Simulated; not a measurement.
Crystal: CuO (Tenorite).

```
Cu O
1.0
     2.34465   -1.71340    0.00000
     2.34465    1.71340    0.00000
    -0.86055    0.00000    5.05944
Cu O
2 2
Direct
  0.49680 0.00320 0.50000
  0.00320 0.49680 0.00000
  0.40560 0.57140 0.75370
  0.57140 0.40560 0.25370
```

Base run:

- Program: an electronic-structure code
- Functional: PBEsol
- Potentials or basis: built-in PAW
- Cutoff: 420 eV (not typed: the program's choice for these potentials)
- k mesh: 10 × 10 × 5
- Occupations: fermi-dirac, width 0.05 eV
- Spin: no spin polarisation
- Hubbard terms: Cu d U = 8 eV

Its results: band gap on the k mesh none (metal or under the smearing width); pressure 1.8 GPa; largest force 0.832 eV/Å.

Task: The run is repeated on the same cell with these changes: hubbard terms from Cu d U = 8 eV to Cu d U = 4 eV. What comes out?

Result: Band gap on the k mesh none (metal or under the smearing width); pressure -0.8 GPa; largest force 0.777 eV/Å.

Caveats: the run has no spin polarisation; U without spin polarisation on a metal has little footing; the PAW data sets come from PBE, with cores solved anew for the run's functional, which leaves a small shift of forces and pressure.

Of two timed runs behind this (PBEsol+U band structure; inputs of 4 atoms), the shorter took 19 s of wall time and the longer 20 s, on 2 threads of Intel Xeon Platinum 8259CL (Skylake/Cascade Lake). The hosts were shared, so the times are rough. The program was a development build.
